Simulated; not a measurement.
SrC$_{2}$: the gap under strain

SrC$_{2}$, C2/c, a = 6.955 Å, b = 4.368 Å, c = 7.727 Å, β = 107.5°. The structure is a COD entry; whether it is the stable form wasn't checked. The program: PBEsol, PAW, 420 eV, Γ-centred 4×6×4 mesh on 12 atoms, Gaussian smearing 0.02 eV; no spin polarisation. Series: strain along c alone, the other axes held, atoms relaxed; x is the strain in per cent. The gap is sought over the whole zone.

| x (%) | gap y (eV) |
| --- | --- |
| -6.0 | ? |
| -4.0 | 1.773 |
| -2.0 | 1.893 |
| 0.0 | 2.015 |
| 2.0 | 2.141 |
| 4.0 | 2.266 |
| 6.0 | 2.390 |

Q: Fit y = E0 + c1 x + c2 x² to the other rows, give the deformation potential for this strain, and predict the missing gap.

A: Least squares on the rows shown. y = 2.0163 + 0.061571 x + 0.00014286 x². The deformation potential is 100 c1 = 6.16 eV per unit strain. At x = -6.0 the fit asked for gives 1.652 eV. The run gave 1.657 eV, so the fit is 0.005 eV too low, a small miss on the scale of the series. Note that a band edge changes its point in the zone among the fitted rows.

Semilocal functionals give gaps under the measured ones; changes of the gap mostly carry over better.

Timing: 14 of the runs behind this (inputs of 12 atoms) took 21 s to 3.4 min of wall time each (median 2.4 min), on one thread of Arm Neoverse V1 or Intel Xeon Platinum 8259CL (Skylake/Cascade Lake). The hosts were shared, so the times are rough. The program was a development build.
